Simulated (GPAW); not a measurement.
# ReSe2 (P1) in GPAW: second-harmonic response with PBE

Aim: the second-harmonic response of ReSe2 with PBE.

Program: GPAW 26.7.0. These are calculated values, not measurements. Logs are shortened: lines on timing, memory, paths and dates and some standing lists are left out, and cuts for length are marked. The log counts tension as positive stress, the text compression.

**1. The cell of the first run**

The typed cell holds 12 atoms: a = 6.606 Å, b = 6.720 Å, c = 6.727 Å, α = 91.82°, β = 104.93°, γ = 118.93°.

**2. Second-harmonic response, PBE (atoms moved at random, drawn with an rms of 0.02 Å)**

File run.py:

```python
import numpy as np
from ase import Atoms
from ase.dft.bandgap import bandgap
from ase.io import write
from gpaw import GPAW, PW
from gpaw.nlopt.matrixel import make_nlodata
from gpaw.nlopt.shg import get_shg
from gpaw.nlopt.shift import get_shift

atoms = Atoms(['Re', 'Re', 'Re', 'Re', 'Se', 'Se', 'Se', 'Se', 'Se', 'Se', 'Se', 'Se'],
              cell=[[6.6065, 0.0, 0.0],
                    [-3.2505440691, 5.881070261, 0.0],
                    [-1.7331874072, -1.2020717223, 6.3879812794]],
              scaled_positions=[[0.25828, 0.698, 0.507143],
                                [0.74589, 0.302579, 0.494093],
                                [0.695719, 0.695681, 0.50612],
                                [0.305716, 0.306485, 0.494677],
                                [0.015173, 0.878937, 0.292341],
                                [0.987742, 0.119043, 0.713318],
                                [0.013457, 0.637257, 0.776375],
                                [0.983358, 0.365792, 0.221032],
                                [0.512613, 0.637461, 0.77518],
                                [0.490879, 0.363566, 0.224032],
                                [0.509882, 0.877929, 0.288288],
                                [0.489618, 0.118643, 0.710133]],
              pbc=True)

calc = GPAW(mode=PW(400),
            xc='PBE',
            kpts={'size': (3, 3, 2), 'gamma': True},
            occupations={'name': 'fermi-dirac', 'width': 0.05},
            nbands=85,
            convergence={'density': 1e-06},
            maxiter=80,
            txt='gpaw.txt')
atoms.calc = calc
energy = atoms.get_potential_energy()
calc.write('gs.gpw')
write('result.traj', atoms)
print(f'Energy: {energy:.6f} eV')
print('Fermi level:', round(calc.get_fermi_level(), 4), 'eV')
print(f'Gap: {bandgap(calc)[0]:.4f} eV, direct: {bandgap(calc, direct=True)[0]:.4f} eV')

dense = calc.fixed_density(kpts={'size': (4, 4, 4), 'gamma': True},
                           nbands=152, convergence={'bands': 146, 'eigenstates': 1e-7},
                           symmetry={'point_group': False}, txt='dense.txt')
dense.write('dense.gpw', mode='all')

nlodata = make_nlodata('dense.gpw', nf=146)
freqs = np.linspace(0, 5, 101)
shg, shift = [freqs], [freqs]
for pol in ['xxx', 'xxy', 'xxz']:
    chi = get_shg(nlodata, freqs=freqs, eta=0.02, pol=pol, gauge='vg', out_name=f'shg_{pol}.npy')[1] * 1e12  # pm/V
    sigma = get_shift(nlodata, freqs=freqs, eta=0.02, pol=pol, out_name=f'shift_{pol}.npy')[1] * 1e6  # uA/V^2
    shg += [chi.real, chi.imag]
    shift += [sigma.real]
    print(f'chi(2) {pol} at zero frequency: {chi[0].real:.3f} pm/V')
np.savetxt('shg.dat', np.array(shg).T, fmt='%.3f')
np.savetxt('shift.dat', np.array(shift).T, fmt='%.3f')
```

Potentials or basis: GPAW PAW data sets (gpaw-data 1.2.1), pw.

On the command line:

```bash
$ OMP_NUM_THREADS=1 python run.py
```

gpaw.txt:

```text
__  _  _
 | _ |_)|_||  |
 |__||  | ||/\| - 26.7.0

Input parameters:
  mode=PW(ecut=400.0),
  convergence={'density': 1e-06},
  kpts=MonkhorstPack(size=(3, 3, 2), gamma=True),
  maxiter=80,
  nbands=85,
  occupations=Occupations(name='fermi-dirac', width=0.05),
  xc=XC(name='PBE')

Diagonalizing LCAO Hamiltonian
Converting LCAO to pw mode

         Se      Se

           Se Re   SeRe
                 ReSe   Re Se

                     Se      Se

Atoms  # Å, Bohr magnetons
|    | symbol |         x |         y |        z |    initial magnetic moments |
|----|--------|-----------|-----------|----------|-----------------------------|
|  0 |     Re | -1.441527 |  3.495365 | 3.239620 | ( 0.0000,  0.0000,  0.0000) |
|  1 |     Re |  3.087820 |  1.185553 | 3.156257 | ( 0.0000,  0.0000,  0.0000) |
|  2 |     Re |  1.457725 |  3.482956 | 3.233085 | ( 0.0000,  0.0000,  0.0000) |
|  3 |     Re |  0.166102 |  1.207823 | 3.159987 | ( 0.0000,  0.0000,  0.0000) |
|  4 |     Se | -3.263465 |  4.817675 | 1.867469 | ( 0.0000,  0.0000,  0.0000) |
|  5 |     Se |  4.902249 | -0.157359 | 4.556662 | ( 0.0000,  0.0000,  0.0000) |
|  6 |     Se | -3.328132 |  2.814495 | 4.959469 | ( 0.0000,  0.0000,  0.0000) |
|  7 |     Se |  4.924442 |  1.885552 | 1.411948 | ( 0.0000,  0.0000,  0.0000) |
|  8 |     Se | -0.029050 |  2.817131 | 4.951835 | ( 0.0000,  0.0000,  0.0000) |
|  9 |     Se |  1.672915 |  1.868855 | 1.431112 | ( 0.0000,  0.0000,  0.0000) |
| 10 |     Se |  0.015131 |  4.816619 | 1.841578 | ( 0.0000,  0.0000,  0.0000) |
| 11 |     Se |  1.618213 | -0.155883 | 4.536316 | ( 0.0000,  0.0000,  0.0000) |

Unit cell  # Å
| periodic |         x |         y |        z |  lengths |     angles |
|----------|-----------|-----------|----------|----------|------------|
|      yes |  6.606500 |  0.000000 | 0.000000 | 6.606500 |  91.820000 |
|      yes | -3.250544 |  5.881070 | 0.000000 | 6.719600 | 104.930000 |
|      yes | -1.733187 | -1.202072 | 6.387981 | 6.727200 | 118.930000 |

Number of symmetries: 1
Symmetry operations  # r_c * U_cc + t_c -> r_c
|   | kind |            matrix            |
|---|------|------------------------------|
| 0 |  E   |  1, 0, 0,  0, 1, 0,  0, 0, 1 |

BZ-sampling:
  Number of BZ points: 18
  Number of IBZ points: 10

  Monkhorst-Pack size: [3, 3, 2]
  Monkhorst-Pack shift: [0.0, 0.0, 0.25]

K-points  # in reciprocal-cell coordinates
|   |                                coordinates |     weight |
|---|--------------------------------------------|------------|
| 0 | (  0.00000000,   0.00000000,   0.00000000) | 0.05555556 |
| 1 | (  0.00000000,   0.00000000,   0.50000000) | 0.05555556 |
| 2 | (  0.00000000,   0.33333333,   0.00000000) | 0.11111111 |
| 3 | (  0.00000000,   0.33333333,   0.50000000) | 0.11111111 |
| 4 | (  0.33333333,  -0.33333333,   0.00000000) | 0.11111111 |
| 5 | (  0.33333333,  -0.33333333,   0.50000000) | 0.11111111 |
| 6 | (  0.33333333,   0.00000000,   0.00000000) | 0.11111111 |
| 7 | (  0.33333333,   0.00000000,   0.50000000) | 0.11111111 |
| 8 | (  0.33333333,   0.33333333,   0.00000000) | 0.11111111 |
| 9 | (  0.33333333,   0.33333333,   0.50000000) | 0.11111111 |

Plane wave coefficients: 4523
Cutoff: 400.0 eV

Spin-components: 1 (collinear spins)
Bands:           85
Projectors:      64
Spin-degeneracy: 2
Datatype:        complex128

Parallelization:
  kpt:    1
  domain: 1
  band:   1

Density:
  Valence electrons: 100.0
  Components: 1
  Grid points: [32 32 32]
  Charge: 0.0  # |e|

Potential:
  Grid points: [32 32 32]

species:
  Re:
    name:    Rhenium
    Z:       75.0
    valence: 13
    core:    62
    charge:  0.0  # [|e|]
    compensation charges:
      type: gauss
      rc: 0.42  # [Å]
      lmax: 2
    cutoffs:
      filter: 2.40  # [Å]
      core: 2.76  # [Å]
    projectors
    | kind |    occ | energy [eV] | rcut [Å] |
    |------|--------|-------------|----------|
    |   6s |  2.000 |      -5.924 |    1.376 |
    |   5p |  6.000 |     -47.045 |    1.376 |
    |   6p |  0.000 |      -1.325 |    1.376 |
    |   5d |  5.000 |      -5.383 |    1.307 |
    |    s |        |      21.287 |    1.376 |
    |    d |        |      21.828 |    1.307 |

    Using partial waves for Re as LCAO basis

  Se:
    name:    Selenium
    Z:       34.0
    valence: 6
    core:    28
    charge:  0.0  # [|e|]
    compensation charges:
      type: gauss
      rc: 0.27  # [Å]
      lmax: 2
    cutoffs:
      filter: 1.77  # [Å]
      core: 2.67  # [Å]
    projectors
    | kind |    occ | energy [eV] | rcut [Å] |
    |------|--------|-------------|----------|
    |   4s |  2.000 |     -17.277 |    0.847 |
    |   4p |  4.000 |      -6.512 |    1.005 |
    |    s |        |       9.935 |    0.847 |
    |    p |        |      20.699 |    1.005 |
    |    d |        |       0.000 |    0.847 |

    Using partial waves for Se as LCAO basis

Reference energy: -2343578.479108  # eV

eigensolver:
  PPCG
  Converge bands: occupied
  niter=2

density mixing:
  MSR1-Mixer
  Pratt-step length: 0.05
  Maximum mixing coefficient: 0.75
  Old densities: 10
  SVD Regularization: 0.005
  Good broyden scale: 1.0
  Trust region scale: 1.0
  Backstep threshold: 4.0
  History deletion threshold: 6.0
  Fourier metric: weight=20.0, sigma=0.015

occupation numbers:
  Fermi-Dirac:
    width: 0.0500  # eV

poisson solver:
  ecut: 3200.0  # eV

xc functional:
  name: PBE with 2 nearest neighbor stencil

convergence criteria:
- Maximum integral of absolute [dens]ity change: 1e-06 electrons / valence electron
- Maximum [total energy] change in last 3 cyles: 0.0005 eV / valence electron
- Maximum integral of absolute [eigenst]ate change: 4e-08 eV^2 / valence electron
maximum number of iterations: 80

SCF iterations
|iter     | |      energy | eigst |  dens |
|---------|-|-------------|-------|-------|
|iter:   1| |  -78.000885 | +0.36 |       |
|iter:   2| |  -78.257305 | -1.42 | -1.24 |
|iter:   3| |-245165423.841123 | +8.15 | -1.25 |
|iter:   4| | -701.037458 | +3.22 | +2.62 |
|iter:   5| |  -53.858648 | +1.79 | -0.41 |
|iter:   6| |  -92.248405 | +0.50 | -1.12 |
|iter:   7| |  -78.937004 | -0.82 | -0.89 |
|iter:   8| |  -78.078555 | -1.69 | -1.29 |
|iter:   9| |  -77.748550 | -1.71 | -1.53 |
|iter:  10| |  -77.895482 | -2.22 | -1.70 |
|iter:  11| |  -77.725879 | -2.79 | -1.63 |
|iter:  12| |  -77.647108 | -3.28 | -1.80 |
|iter:  13| |  -77.569099 | -3.04 | -1.94 |
|iter:  14| |  -77.564387 | -4.09 | -2.49 |
|iter:  15| |  -77.563512c| -4.85 | -2.81 |
|iter:  16| |  -77.563084c| -5.02 | -3.03 |
|iter:  17| |  -77.563083c| -6.18 | -3.87 |
|iter:  18| |  -77.563083c| -6.80 | -4.31 |
|iter:  19| |  -77.563082c| -7.39 | -4.65 |
|iter:  20| |  -77.563082c| -7.54c| -5.01 |
|iter:  21| |  -77.563082c| -7.87c| -5.22 |
|iter:  22| |  -77.563082c| -8.17c| -5.55 |
|iter:  23| |  -77.563082c| -8.41c| -6.04c|

Converged in 23 steps
Energy contributions relative to reference atoms: (reference = -2343578.479108)

Energy contributions:
  Kinetic:         122.225015
  Coulomb:        -116.627166
  Zero:             -0.681925
  External:          0.000000
  Xc:              -82.478899
  Entropy:          -0.000215
  Spinorbit:         0.000000
  ----------------------------
  Free energy:     -77.563190
  Extrapolated:    -77.563082

dipole moment: (0.299605, -0.413466, -0.034171)  # |e|*Ang

Fermi level: 8.504
Eigenvalues  # (at kpt = [0.000, 0.000, 0.000])
| band index |      eig [eV] | occ [0-2] |
|------------|---------------|-----------|
|          0 |       -34.446 |     2.000 |
|        ... |               |           |
|         42 |         6.388 |     2.000 |
|         43 |         6.536 |     2.000 |
|         44 |         6.802 |     2.000 |
|         45 |         6.935 |     2.000 |
|         46 |         7.236 |     2.000 |
|         47 |         7.815 |     2.000 |
[... 8 lines left out ...]
|         56 |        10.495 |     0.000 |
|         57 |        10.571 |     0.000 |
|        ... |               |           |
|         84 |        18.968 |     0.000 |

Gap: 0.714 eV
Transition (v -> c):
  (s=0, k=7, n=49, [0.33, 0.00, 0.50]) -> (s=0, k=1, n=50, [0.00, 0.00, 0.50])
Direct/indirect transitions are different
Direct gap: 0.904 eV
Transition at: (s=0, k=1, n=49, [0.00, 0.00, 0.50])
# Writing to gs.gpw (mode='')
```

Run time: 41 min. Hardware: 1 thread of Intel Xeon 6975P-C (Granite Rapids), shared host; peak memory 0.89 GiB.

What came out:

| Item | Value |
| --- | --- |
| Free energy | -77.5632 eV |
| Band gap on the k mesh | 0.71 eV, indirect (least direct gap 0.90 eV) |

Caveat: independent particles: no local fields, no excitons, no shift of the gap; the long-wavelength limit can be off by several per cent where d states take part; spin-orbit coupling is left out, which moves the levels of the heavy elements. A k mesh can miss the band edges.
